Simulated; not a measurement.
# Te2Au: hydrostatic pressure series

Computed with DFT PBEsol, scalar-relativistic, plane waves, PAW. Settings: 420 eV cutoff, 12×12×8 k-mesh, Gaussian smearing of 0.10 eV, no spin polarisation.

The relaxed crystal:

```
Te Au
1.0
     3.59751   -2.07823    0.00164
     3.59751    2.07823    0.00164
    -0.00123    0.00000    5.08351
Te Au
2 1
Direct
  0.66632 0.66632 0.71091
  0.33368 0.33368 0.28909
  0.00000 0.00000 0.00000
```

Cell and atoms are relaxed at each pressure within the symmetry of the start, at zero temperature, so transitions that lower the symmetry aren't seen. The k-mesh given is that at zero pressure and may differ at others. a, b and c are the lengths of the cell vectors above.

A cell with an odd number of electrons and no spin polarisation is a metal by construction and may be lower with spin. Spin–orbit coupling is left out, which can shift energies with elements as heavy as these.

```
P (GPa) V (Å³/atom) V/V0  a (Å) b (Å) c (Å)
     -2        26.03  1.027  4.188  4.188  5.141
      0        25.34  1.000  4.155  4.155  5.084
      2        24.75  0.977  4.127  4.127  5.035
      5        24.02  0.948  4.091  4.091  4.971
     10        23.00  0.908  4.042  4.042  4.877
     20        21.48  0.848  3.980  3.980  4.698
     40        19.38  0.765  3.975  3.975  4.248
```

Task: What bulk modulus and pressure derivative fit these points?

Result: A third-order Birch–Murnaghan fit gives B0 = 84 GPa and B0' = 4.2.

Task: Which cell vector or vectors give way most up to 40 GPa?

Result: c: the changes are a -4.3 %, b -4.3 %, c -16.4 %.

Run times: 7 of the runs behind this (inputs of 3 atoms) needed 88 s to 5.5 min of wall time each (median 2.5 min), on one thread of AMD EPYC 9R45 (Zen 5) or Arm Neoverse V2. Of these: PBEsol cell relaxation, 88 s. Launch command: `dft run input.yaml --threads 1 --pin off --max-ram 2560MiB --backend cpu --events-out ev --progress --plain --runs-dir out`. The hosts were shared, so the times are rough. The program was a development build.
